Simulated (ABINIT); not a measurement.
Runs of ABINIT 10.8.3 (patched build) on Li2Se. The structure is cubic, space group Fm-3m (No. 225). Conventional cell: a = 6.005 Å, b = 6.005 Å, c = 6.005 Å, α = 90.00°, β = 90.00°, γ = 90.00°. Around Se (site symmetry m-3m) lie 8 Li at 2.60 Å. Li (site symmetry -43m) is surrounded by 4 Se at 2.60 Å. 

| task | level | potentials or basis | cell | cutoff (eV) | fine-grid cutoff | gap on the mesh (eV) | pressure (GPa) |
| --- | --- | --- | --- | --- | --- | --- | --- |
| single point | PBEsol | PseudoDojo NC SR PBEsol v0.4.1 standard | atoms moved at random, drawn with an rms of 0.05 Å | 1170 | - | 2.80 | -1.0 |
| single point | PBEsol | PseudoDojo NC SR PBEsol v0.4.1 standard | as given | 1170 | - | 2.84 | -1.0 |
| band structure | LDA | JTH PAW LDA v2.0 | as given | 408 | 816.342 eV | 2.80 | -2.5 |
| band structure | TB-mBJ | JTH PAW LDA v2.0 | as given | 490 | 979.61 eV | (a) | - |
| band structure | r2SCAN | JTH PAW PBE v2.0 | as given | 490 | 979.61 eV | 3.46 | -0.5 |
| band structure | PBEsol | PseudoDojo NC SR PBEsol v0.4.1 standard | as given | 1170 | - | 2.84 | -1.0 |

Alike in all rows: no spin polarisation; k mesh 8 × 8 × 8; smearing fermi-dirac 0.05 eV.

**Question.** Fill in the values left out.

**Answer.** (a) 4.28.

Caveats: the PAW data sets were made with another functional, which shifts forces and pressure a little (some runs); the constant c of TB-mBJ comes from the pseudo density here, which moves gaps by up to 0.3 eV between sets of potentials (some runs).

A k mesh can miss the band edges, and the runs leave out spin-orbit coupling on Se.

The runs don't all hold the same shells in valence.

Wall time of the runs with 3 atoms in the input: LDA band structure, 13 s; r2SCAN band structure, 52 s; PBEsol band structure, 75 s; TB-mBJ band structure, 1.7 min; PBEsol single point (2 runs), 24 s to 3.3 min each. They ran on 4 MPI ranks of AMD EPYC 7R43 (Zen 3). Launch command: `mpirun --bind-to none -np 4 abinit run.abi > log 2>&1`. Each time covers all that its run computed. The hosts were shared with other jobs.
